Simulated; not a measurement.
**Two self-consistent states of GdSe**

Aim: solve GdSe (a crystal from a database, its volume scaled a little) from each of its saved states, at one geometry and mesh, and see which is lowest and how they differ.

All numbers below are computed with an electronic-structure code (DFT, PBE, with U_eff = 5.49 eV on Gd f, plane waves, PAW).

## (1) The structure

The structure is cubic, space group Fm-3m (No. 225). The conventional cell has a = 5.811 Å, b = 5.811 Å, c = 5.811 Å, α = 90.00°, β = 90.00°, γ = 90.00°. Around Gd (site symmetry m-3m) lie 6 Se at 2.91 Å. Around Se (site symmetry m-3m) lie 6 Gd at 2.91 Å.

The coordinates stand in the input below.

The states: A, Gd1 up, Gd2 up (collinear spin); B, Gd1 down, Gd2 up (collinear spin). Each run reads its own saved solution as saved_state.

## (2) Run from state A

Input file input.yaml:

```yaml
crystal:
  lattice:
    - [2.90545596, 5.81091191, 2.90545596]
    - [2.90545596, 0.0, 2.90545596]
    - [-2.90545596, 0.0, 2.90545596]
  atoms:
    - { symbol: Gd, position: [0.0, 0.0, 0.0], spin: 7.0 }
    - { symbol: Gd, position: [0.5, 0.0, 0.5], spin: 7.0 }
    - { symbol: Se, position: [0.0, 0.5, 0.5] }
    - { symbol: Se, position: [0.5, 0.5, 0.0] }
  symmetry: { detect: false, time_reversal: true }
kpoints:
  mp_grid: { grid: [6, 6, 6], shift: [0, 0, 0] }
magnetization:
  spin_polarized: true
scf:
  occupations: { method: gaussian, width: 0.0278 }
  lower_state_search: "off"
  max_iter: 200
hamiltonian:
  pseudopotentials: { kind: paw }
  xc: pbe
  hubbard:
    projectors: all-electron-ortho-atomic
    sites: [{ species: Gd, l: f, u_eff: 5.49 }]
basis:
  ecutwfc: 420
  fft_grid_basis: typed
output:
  forces: true
  stress: true
  eigenvalues: true
  bader: true
  populations: true
  elf: true
  write_potential: true
  volumetric_format: npy
  dos:
    e_range: [-12, 8]
    de: 0.05
    projected: { site_lists: { Gd: [Gd], Se: [Se] } }
checkpoint:
  read: saved_state
```

Output, cut to the lines that bear on the results:

```text
Warning: checkpoint.read: basis.xc_grid differs: saved 1, current 2 (points along each axis for each point of the dense box; where the key is left out runs that use forces, runs that use the stress, dielectric runs by a finite field, finite-displacement phonons, runs of [...]
Warning: RAYON_NUM_THREADS=1 ignored (pool sized by the plan → 1); use --threads N
Gd: projections on atomic orbitals take those of the free atom [Kr 4d10] 4f7 5s2 5p6 5d1 6s2, of charge +0.00 (hamiltonian.pseudopotentials.projection_atoms); the dataset's partial waves leave at most 2.5e-4 of an orbital's norm unspanned inside its sphere
Se: projections on atomic orbitals take those of the free atom [Ar] 3d10 4s2 4p4, of charge +0.00 (hamiltonian.pseudopotentials.projection_atoms); the dataset's partial waves leave at most 2.3e-6 of an orbital's norm unspanned inside its sphere
[...]
Pseudopotentials: kind: paw
Pseudopotential: Gd, paw, valence charge 18, recommended cutoff 420 eV (normal), Gd.paw
Pseudopotential: Se, paw, valence charge 16, recommended cutoff 420 eV (normal), Se.paw
Functional definition: PBE
[...]
Crystal: 4 atoms, lattice volume = 98.108 Å³
Basis set: ecut = 420 eV, 1923 PW (Γ), exchange–correlation on 96×60×60 points (8 copies of the dense FFT grid, shifted against one another)
Bands: 50, of which v1, the nominal top of the filled ones, is band 34 counted from 1 (33 counted from 0)
Symmetry: 1 space group operations
k-points: 112 of 216 (time reversal used)
[...]
Starting moments: Σ|m| = 14 μB on 2 of 4 sites; this step starts from the density that it was given
[...]
SCF converged after 15 iterations
Magnetization: 14.2750 μB (41.1375 up, 26.8625 down)
Absolute magnetization: 14.4503 μB (∫|ρ↑−ρ↓|, with the PAW one-centre terms)
Spin contamination: 0.0199 ħ² per cell (⟨S²⟩ above its minimum at these occupations)
Per-site moments (μB) at R_I (Å): [(7.045675578757455, 1.1985005814375), (7.045675578475961, 1.1985005814375), (-0.04227254646206756, 1.1985005814375), (-0.042272546358868845, 1.1985005814375)]
Free energy (F): -29609.404031 eV
[...]
E sigma→0 (E₀):  -29609.403532 eV
Entropy (-TS):   -0.001000 eV (-0.250 meV/atom)
Fermi energy:    14.211993 eV
[...]
--- Forces (eV/Å), atoms counted from 1 ---
  atom   1  Gd    -0.00000002    -0.00000000    -0.00000001
  atom   2  Gd    -0.00000001    -0.00000000    -0.00000002
  atom   3  Se    -0.00000002    -0.00000000    -0.00000001
  atom   4  Se    -0.00000001    -0.00000000    -0.00000001
[...]
--- Stress (GPa, compression-positive) ---
        1.141514       0.000018       0.000000
        0.000018       1.276049       0.000018
        0.000000       0.000018       1.141515
  P = ⅓ Tr σ = 1.1864 GPa (11.864 kbar)
--- Band table (eV; the first three rows and the last of 224) ---
[...]
Occupation matrices written to <dir>
--- Löwdin populations: 4 sites ---
  site symbol       q [e]    m [muB]
     0     Gd     17.7474     7.1923
     1     Gd     17.7474     7.1923
     2     Se     16.1936    -0.0536
     3     Se     16.1936    -0.0536
  spilling = 0.001735 (of n_electrons = 68.000000)
--- Bader charges: 4 sites ---
  site symbol  charge [e]  shift [e]    m [muB]
     0     Gd      1.4988     0.0000     7.1254
     1     Gd      1.4988     0.0000     7.1254
     2     Se     -1.4988     0.0000     0.0121
     3     Se     -1.4988     0.0000     0.0121
  estimated error of the sums over rays = 5.4e-4 e
```

It took 3.2 min on 1 thread of an x86-64 CPU, shared host; peak memory 1.2 GiB.

## (3) What state A looks like

States per cell by energy window, from dos.tsv and pdos.tsv (tetrahedra; eV from the Fermi level):

| from | to | total | up | down | Gd d | Gd f | Se p |
| --- | --- | --- | --- | --- | --- | --- | --- |
| -7.0 | -6.0 | 0.65 | 0.43 | 0.22 | 0.15 | 0.00 | 0.40 |
| -6.0 | -5.0 | 3.04 | 1.46 | 1.58 | 0.51 | 0.01 | 2.09 |
| -5.0 | -4.0 | 6.68 | 3.33 | 3.35 | 1.58 | 0.04 | 4.88 |
| -4.0 | -3.0 | 1.62 | 0.77 | 0.85 | 0.26 | 0.02 | 1.30 |
| -3.0 | -2.0 | 0.01 | 0.01 | 0.00 | 0.00 | 0.00 | 0.01 |
| -2.0 | -1.0 | 0.39 | 0.28 | 0.11 | 0.34 | 0.00 | 0.03 |
| -1.0 | 0.0 | 1.38 | 0.79 | 0.60 | 1.14 | 0.04 | 0.13 |
| 0.0 | 1.0 | 2.80 | 1.46 | 1.34 | 2.07 | 0.24 | 0.19 |

The bands computed are complete only to about 1.9 eV above the Fermi level.

Gathered by element (positive charge: electrons given up): Löwdin charges also hold the electrons that the projection spills.

```
element  atoms  Bader charge (e)  Bader volume (Å³)  Löwdin charge (e)  Bader moment, size (μB)
     Gd      2             +1.50               18.9              +0.25                     7.13
     Se      2             -1.50               30.2              -0.19                     0.01
```

Löwdin charges rest on a small set of atomic orbitals that misses 0.2 % of the electrons, so they need not add up to the cell's charge and can differ from Bader's even in sign.

Occupation eigenvalues of the Hubbard shells:

```csv
atom,shell,spin,eigenvalues
Gd1,f,up,1.00 1.00 1.00 1.00 1.00 1.00 1.00
Gd1,f,down,0.00 0.00 0.00 0.00 0.01 0.01 0.01
Gd2,f,up,1.00 1.00 1.00 1.00 1.00 1.00 1.00
Gd2,f,down,0.00 0.00 0.00 0.00 0.01 0.01 0.01
```

The main site moments: Gd1 up, Gd2 up.

## (4) State B: the run

input.yaml: that of step 2 with these lines changed.

```diff
@@ -6,4 +6,4 @@
   atoms:
-    - { symbol: Gd, position: [0.0, 0.0, 0.0], spin: 7.0 }
-    - { symbol: Gd, position: [0.5, 0.0, 0.5], spin: 7.0 }
+    - { symbol: Gd, position: [0.0, 0.0, 0.0] }
+    - { symbol: Gd, position: [0.5, 0.0, 0.5] }
     - { symbol: Se, position: [0.0, 0.5, 0.5] }
@@ -13,2 +13,13 @@
   mp_grid: { grid: [6, 6, 6], shift: [0, 0, 0] }
+  band_path:
+    path:
+      - [0.0, 0.0, 0.0]
+      - [1.0, 0.0, 0.0]
+      - [1.25, 0.25, 0.0]
+      - [1.125, 0.375, -0.375]
+      - [0.0, 0.0, 0.0]
+      - [1.0, 0.5, 0.0]
+      - [1.25, 0.25, -0.25]
+      - [1.0, 0.0, 0.0]
+    npoints: 8
 magnetization:
```

Output, cut to the lines that bear on the results:

```text
Warning: checkpoint.read: basis.xc_grid differs: saved 1, current 2 (points along each axis for each point of the dense box; where the key is left out runs that use forces, runs that use the stress, dielectric runs by a finite field, finite-displacement phonons, runs of [...]
Warning: RAYON_NUM_THREADS=1 ignored (pool sized by the plan → 1); use --threads N
Gd: projections on atomic orbitals take those of the free atom [Kr 4d10] 4f7 5s2 5p6 5d1 6s2, of charge +0.00 (hamiltonian.pseudopotentials.projection_atoms); the dataset's partial waves leave at most 2.5e-4 of an orbital's norm unspanned inside its sphere
Se: projections on atomic orbitals take those of the free atom [Ar] 3d10 4s2 4p4, of charge +0.00 (hamiltonian.pseudopotentials.projection_atoms); the dataset's partial waves leave at most 2.3e-6 of an orbital's norm unspanned inside its sphere
band count auto-derived: 46, from the close of a first SCF at 45 (N_el = 68.0; filled up to band 34; 41 by the electrons, moments and atoms)
[...]
[... 1 set-up line as earlier in the session ...]
[...]
Fermi energy:    14.161721 eV
[...]
--- Forces (eV/Å), atoms counted from 1 ---
  atom   1  Gd     0.00000000     0.00000000     0.00000001
  atom   2  Gd    -0.00000000     0.00000002     0.00000001
  atom   3  Se    -0.00000002    -0.00000002     0.00000002
  atom   4  Se    -0.00000002    -0.00000001    -0.00000000
[...]
--- Stress (GPa, compression-positive) ---
        1.117591       0.000020      -0.000019
        0.000020       1.371793       0.000020
       -0.000019       0.000021       1.117588
  P = ⅓ Tr σ = 1.2023 GPa (12.023 kbar)
--- Band table (eV; the first three rows and the last of 224) ---
[...]
Occupation matrices written to <dir>
--- Löwdin populations: 4 sites ---
  site symbol       q [e]    m [muB]
     0     Gd     17.7464    -7.2341
     1     Gd     17.7464     7.2341
     2     Se     16.1949     0.0163
     3     Se     16.1949    -0.0163
  spilling = 0.001724 (of n_electrons = 68.000000)
--- Bader charges: 4 sites ---
  site symbol  charge [e]  shift [e]    m [muB]
     0     Gd      1.4982     0.0000    -7.1528
     1     Gd      1.4982     0.0000     7.1528
     2     Se     -1.4982     0.0000    -0.0158
     3     Se     -1.4982     0.0000     0.0158
  estimated error of the sums over rays = 5.4e-4 e
```

Run time: 3.8 min. Hardware: 1 thread of an x86-64 CPU, shared host; peak memory 1.1 GiB.

## (5) What state B looks like

Counts of states in windows (eV from the Fermi level; tetrahedra), total and projected:

```csv
from,to,total,up,down,Gd d,Gd f,Se p
-7.0,-6.0,0.53,0.27,0.27,0.12,0.00,0.32
-6.0,-5.0,3.12,1.56,1.56,0.53,0.01,2.13
-5.0,-4.0,6.48,3.24,3.24,1.54,0.03,4.71
-4.0,-3.0,1.87,0.94,0.94,0.31,0.03,1.49
-3.0,-2.0,0.01,0.00,0.00,0.00,0.00,0.01
-2.0,-1.0,0.36,0.18,0.18,0.32,0.00,0.03
-1.0,0.0,1.38,0.69,0.69,1.12,0.04,0.13
0.0,1.0,2.85,1.42,1.42,2.11,0.25,0.19
```

The bands computed are complete only to about 2.1 eV above the Fermi level.

By element, from the tables in the log (a charge is positive for electrons lost): Löwdin charges also hold the electrons that the projection spills.

| element | atoms | Bader charge (e) | Bader volume (Å³) | Löwdin charge (e) | Bader moment, size (μB) |
| --- | --- | --- | --- | --- | --- |
| Gd | 2 | +1.50 | 18.9 | +0.25 | 7.15 |
| Se | 2 | -1.50 | 30.2 | -0.20 | 0.02 |

Löwdin charges rest on a small set of atomic orbitals that misses 0.2 % of the electrons, so they need not add up to the cell's charge and can differ from Bader's even in sign.

Eigenvalues of the corrected shells' occupation matrices:

```
atom  shell  spin                         eigenvalues
 Gd1      f    up  0.00 0.00 0.00 0.00 0.01 0.01 0.01
 Gd1      f  down  1.00 1.00 1.00 1.00 1.00 1.00 1.00
 Gd2      f    up  1.00 1.00 1.00 1.00 1.00 1.00 1.00
 Gd2      f  down  0.00 0.00 0.00 0.00 0.01 0.01 0.01
```

The main site moments: Gd1 down, Gd2 up.

## (6) Results

```csv
state,free energy (meV/atom),largest site moment (μB),size of the net moment (μB/cell),gap (eV),pressure (GPa),largest force (eV/Å),SCF cycles
A,4.4,7.05,14.27,metal,1.2,0.00,15
B,0.0,7.06,0.00,metal,1.2,0.00,8
```

What this shows: State B lies lowest, 4.4 meV per atom under state A. Every run converged, so convergence alone does not show that a state is the lowest.

Caveats: the k mesh is coarse for a cell without a gap.
